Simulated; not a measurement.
Wanted: the native input for a run.

```
Task                                : band structure
Functional                          : HSE06
Potentials or basis                 : built-in PAW
Cutoff                              : 420 eV (not typed: the program's choice for these potentials)
k mesh                              : 4 × 4 × 6
Occupations                         : fermi-dirac, width 0.05 eV
Spin                                : no spin polarisation
Path                                : [["G", "X", "M", "G", "Z", "R", "A", "Z"], ["X", "R"], ["M", "A"]]
Points for each segment of the path : 4
```

SiO2:

```
Si O
1.0
     4.23317    0.00000    0.00000
     0.00000    4.23317    0.00000
     0.00000    0.00000    2.69349
Si O
2 4
Direct
  0.00000 0.00000 0.00000
  0.50000 0.50000 0.50000
  0.80684 0.19316 0.50000
  0.30684 0.30684 0.00000
  0.19316 0.80684 0.50000
  0.69316 0.69316 0.00000
```

The cell comes from a database or a generator and needn't be the stable form of this composition.

One way to write it, as run:

input

```
crystal:
  lattice:
    - [4.233169, 0.0, 0.0]
    - [0.0, 4.233169, 0.0]
    - [0.0, 0.0, 2.693495]
  atoms:
    - { symbol: Si, position: [0.0, 0.0, 0.0] }
    - { symbol: Si, position: [0.5, 0.5, 0.5] }
    - { symbol: O, position: [0.806839, 0.193161, 0.5] }
    - { symbol: O, position: [0.306839, 0.306839, 0.0] }
    - { symbol: O, position: [0.193161, 0.806839, 0.5] }
    - { symbol: O, position: [0.693161, 0.693161, 0.0] }
hamiltonian:
  xc: hse06
  pseudopotentials: { kind: paw }
kpoints:
  mp_grid: { grid: [4, 4, 6] }
  band_path:
    path:
      - [[0.0, 0.0, 0.0], [0.0, 0.5, 0.0], [0.5, 0.5, 0.0], [0.0, 0.0, 0.0], [0.0, 0.0, 0.5], [0.0, 0.5, 0.5], [0.5, 0.5, 0.5], [0.0, 0.0, 0.5]]
      - [[0.0, 0.5, 0.0], [0.0, 0.5, 0.5]]
      - [[0.5, 0.5, 0.0], [0.5, 0.5, 0.5]]
    npoints: 4
scf:
  occupations: { method: fermi_dirac, width: 0.05 }
  n_extra_bands: 15
output:
  forces: true
  stress: true
  eigenvalues: true
  fatbands: false
```

Results of the run:

The pressure is -11.4 GPa and the largest force is 0.164 eV/Å. The band gap on the k mesh is 7.10 eV, direct and the band gap along the path is 7.10 eV, direct.

Caveat: the pressure holds a Pulay correction of +0.7 GPa for the finite cutoff; the PAW data sets come from PBE, with cores solved anew for the run's functional, which leaves a small shift of forces and pressure; the thresholds are loose for stress.

Wall time 86 s on 1 × NVIDIA H100 80GB HBM3 with 2 threads of AMD EPYC 7R13 Processor (Zen 3), on a shared host, peak memory 1.9 GiB.
